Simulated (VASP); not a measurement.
The system is MgGeP2.

```
Ge P Mg
1.0
    -2.87964    2.87964    5.31203
     2.87964   -2.87964    5.31203
     2.87964    2.87964   -5.31203
Ge P Mg
2 4 2
Direct
  0.75000 0.25000 0.50000
  0.00000 0.00000 0.00000
  0.65544 0.12500 0.03044
  0.09456 0.62500 0.96956
  0.37500 0.34456 0.46956
  0.87500 0.90544 0.53044
  0.25000 0.75000 0.50000
  0.50000 0.50000 0.00000
```

The cell comes from a database or a generator and needn't be the stable form of this composition.

```yaml
Program: VASP 6.6.1
Task: relaxation of cell and atoms
Functional: PBEsol
Dispersion: D3(BJ)
Potentials_or_basis: VASP PAW PBE potentials, release 64 (Ge_d, P, Mg)
Cutoff: 600 eV
k_mesh: 5 × 5 × 5
Occupations: fermi-dirac, width 0.05 eV
Spin: no spin polarisation
```

At the start: pressure -2.2 GPa; volume 22.02 Å³/atom.

Task: Where does the relaxation end?

Result: Over 11 steps the energy falls by 5.2 meV/atom and the volume is 21.32 Å³/atom (-3.2 %); space group I-42d (No. 122, to 0.05 Å).

Step by step:
| step | energy change (eV) | largest force (eV/Å) | pressure (GPa) | volume (Å³) |
| --- | --- | --- | --- | --- |
| 1 | 0.0000 | 0.0243 | -2.19 | 176.20 |
| 2 | -0.0314 | 0.1165 | 0.99 | 168.63 |
| 3 | -0.0380 | 0.0878 | 0.02 | 170.79 |
| 4 | -0.0398 | 0.0378 | 0.01 | 170.68 |
| 5 | -0.0407 | 0.0253 | 0.01 | 170.55 |
| 6 | -0.0410 | 0.0190 | 0.00 | 170.55 |
| 7 | -0.0413 | 0.0093 | 0.00 | 170.56 |
| 8 | -0.0414 | 0.0110 | -0.07 | 170.57 |
| 9 | -0.0415 | 0.0006 | -0.05 | 170.57 |
| 10 | -0.0415 | 0.0023 | -0.04 | 170.57 |
| 11 | -0.0415 | 0.0012 | -0.03 | 170.57 |

Final structure:
```xyz
8
Lattice="-2.8643 2.8643 5.1976 2.8643 -2.8643 5.1976 2.8643 2.8643 -5.1976" Properties=species:S:1:pos:R:3 pbc="T T T"
Ge    0.0000    2.8643    2.5988
Ge    0.0000    0.0000    0.0000
P    -1.4321    1.6002    3.8982
P     4.2964    1.2641   -1.2994
P     1.2641    1.4321    1.2994
P     1.6002    1.4321    6.4970
Mg    2.8643    0.0000    2.5988
Mg    0.0000    0.0000    5.1976
```

Caveat: the PAW data sets were made with another functional, which shifts forces and pressure a little.

Time and hardware: the PBEsol+D3(BJ) cell relaxation behind this (8 atoms in its input) needed 15 min (wall time) on one MPI rank of Intel Xeon Platinum 8488C (Sapphire Rapids). Launch command: `mpirun -np 1 vasp_std > vasp.out`. The host was shared with other jobs.
